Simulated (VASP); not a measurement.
# SiO₂: relaxation of the atoms

SiO₂, P1 (no. 1), 6 atoms in the cell. PBE; PAW potentials Si, O (PBE set).

What the run is for: geometry.

## Input

INCAR:
```
SYSTEM = SiO2
  ALGO = Normal
  EDIFF = 1E-7
  EDIFFG = -0.002
  EFERMI = MIDGAP
  ENCUT = 640
  GGA = PE
  GGA_COMPAT = .False.
  IBRION = 2
  ISIF = 2
  ISMEAR = 0
  KPAR = 4
  LASPH = .True.
  LCHARG = .False.
  LREAL = .False.
  LWAVE = .False.
  NELM = 120
  NELMIN = 4
  NSW = 120
  PREC = Accurate
  SIGMA = 0.03
```

KPOINTS:
```
Automatic mesh
0
Gamma
  5 5 8
  0 0 0
```

POSCAR:
```
SiO2
1.0
    4.2331690000      0.0000000000      0.0000000000
    0.0000000000      4.2331690000      0.0000000000
    0.0000000000      0.0000000000      2.6934950000
Si O
2 4
Direct
    0.0021580000      0.0133580000     -0.0205840000
    0.4969430000      0.5148020000      0.4861140000
    0.7940380000      0.1804970000      0.4665610000
    0.2994550000      0.3006200000     -0.0056480000
    0.2049030000      0.8001410000      0.4809040000
    0.6753640000      0.6964940000     -0.0274780000
```

Commands:
```
cat potpaw_PBE.64/Si/POTCAR potpaw_PBE.64/O/POTCAR > POTCAR
mpirun -np 4 vasp_std > vasp.out
```

## Result

- Ionic steps: 20
- SCF steps in all: 136

Ionic steps:

| Step | Energy (eV) | Largest force (eV/A) | SCF steps |
|---|---|---|---|
| 1 | -46.03998 | 2.6747 | 14 |
| 2 | -46.14762 | 2.4144 | 11 |
| 3 | -46.28581 | 1.0729 | 10 |
| 4 | -46.33094 | 0.5442 | 11 |
| 5 | -46.33509 | 0.2737 | 9 |
| 6 | -46.33827 | 0.1260 | 9 |
| 7 | -46.33844 | 0.0823 | 6 |
| 8 | -46.33892 | 0.0596 | 7 |
| 9 | -46.33893 | 0.0451 | 5 |
| 10 | -46.33906 | 0.0213 | 7 |
| 11 | -46.33906 | 0.0209 | 4 |
| 12 | -46.33910 | 0.0186 | 5 |
| 13 | -46.33912 | 0.0262 | 5 |
| 14 | -46.33914 | 0.0207 | 5 |
| 15 | -46.33917 | 0.0185 | 6 |
| 16 | -46.33918 | 0.0085 | 5 |
| 17 | -46.33919 | 0.0101 | 5 |
| 18 | -46.33919 | 0.0034 | 4 |
| 19 | -46.33919 | 0.0025 | 4 |
| 20 | -46.33919 | 0.0015 | 4 |

VASP 6.6.1 took 128 s on 4 cores (Intel Xeon 6975P-C (Granite Rapids)), a shared host.
